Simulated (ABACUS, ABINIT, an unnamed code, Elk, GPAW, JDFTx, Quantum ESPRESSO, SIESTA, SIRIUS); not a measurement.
## BiBrO: 10 runs at one level of theory

```
CELL_PARAMETERS angstrom
3.91600 0.00000 0.00000
0.00000 3.91600 0.00000
0.00000 0.00000 8.07700
ATOMIC_POSITIONS crystal
Bi 0.50000 0.00000 0.84600
Bi 0.00000 0.50000 0.15400
Br 0.50000 0.00000 0.34700
Br 0.00000 0.50000 0.65300
O 0.50000 0.50000 0.00000
O 0.00000 0.00000 0.00000
```

Alike in all runs: task single point; functional PBEsol; k mesh 7 × 7 × 4; occupations fermi-dirac, width 0.05 eV; no spin polarisation; no spin-orbit coupling. Pressure is positive in compression and, in plane waves, holds the error of the finite cutoff.

| program and potentials | plane-wave cutoff (eV) | notes | pressure (GPa) | largest force (eV/Å) |
| --- | --- | --- | --- | --- |
| ABACUS, PseudoDojo NC SR 0.4.1 PBEsol standard, plane waves | 1143 | - | 0.37 | 0.248 |
| SIRIUS, PseudoDojo 0.4.1 PBEsol standard (scalar relativistic) | 1152 | - | 0.38 | 0.247 |
| JDFTx, PseudoDojo-SR-PBEsol-0.4.1-standard with smoothed tails | 1143 | - | 0.38 | 0.249 |
| Elk, all-electron APW+lo, large basis | - | - | - | 0.177 |
| unnamed code, all-electron LAPW, scalar-relativistic | - | - | 0.00 | 0.158 |
| ABINIT, PseudoDojo NC SR PBEsol v0.4.1 standard | 1143 | - | 0.38 | 0.248 |
| GPAW, PAW data sets generated for this functional | 800 | - | -0.22 | 0.144 |
| Quantum ESPRESSO, PseudoDojo 0.4.1 SR PBEsol standard | 1143 | - | 0.36 | 0.248 |
| SIRIUS, all-electron FP-LAPW, apw+lo standard | - | - | - | 0.139 |
| SIESTA, files PseudoDojo sr-pbesol-0.4.1-standard, DZP (energy shift 0.003 Ry; two zetas on semicore shells) | - | atomic basis | 2.47 | 0.689 |

Force on atom 1 (Bi), eV/Å:

```csv
program and potentials,x,y,z
"ABACUS, PseudoDojo NC SR 0.4.1 PBEsol standard, plane waves",0.000,0.000,-0.248
"SIRIUS, PseudoDojo 0.4.1 PBEsol standard (scalar relativistic)",0.000,0.000,-0.247
"JDFTx, PseudoDojo-SR-PBEsol-0.4.1-standard with smoothed tails",0.000,0.000,-0.249
"Elk, all-electron APW+lo, large basis",0.000,0.000,-0.177
"unnamed code, all-electron LAPW, scalar-relativistic",0.000,0.000,-0.158
"ABINIT, PseudoDojo NC SR PBEsol v0.4.1 standard",0.000,0.000,-0.248
"GPAW, PAW data sets generated for this functional",0.000,0.000,-0.132
"Quantum ESPRESSO, PseudoDojo 0.4.1 SR PBEsol standard",0.000,0.000,-0.248
"SIRIUS, all-electron FP-LAPW, apw+lo standard",0.000,0.000,-0.099
"SIESTA, files PseudoDojo sr-pbesol-0.4.1-standard, DZP (energy shift 0.003 Ry; two zetas on semicore shells)",0.000,0.000,-0.689
```

The pressure spans -0.22 (GPAW, PAW data sets generated for this functional) to 2.47 GPa (SIESTA, files PseudoDojo sr-pbesol-0.4.1-standard, DZP (energy shift 0.003 Ry; two zetas on semicore shells)), with all-electron results at 0.00. The pressure on the cell as given of SIESTA, files PseudoDojo sr-pbesol-0.4.1-standard, DZP (energy shift 0.003 Ry; two zetas on semicore shells) lies far from the others; the cause wasn't traced. Rows in atomic bases carry the error of their basis and grid, which can be large.

Differences between rows come from potentials, basis sets and numerical settings, since the functional is the same but for its coding. Runs on potential files found faulty are left out.

Time and hardware (inputs of 6 atoms): PBEsol single point in the unnamed code, 35 s on 4 threads. Time covers all that its run computed. The hosts were shared, and the unnamed code was a development build. The version of Quantum ESPRESSO was 7.5.
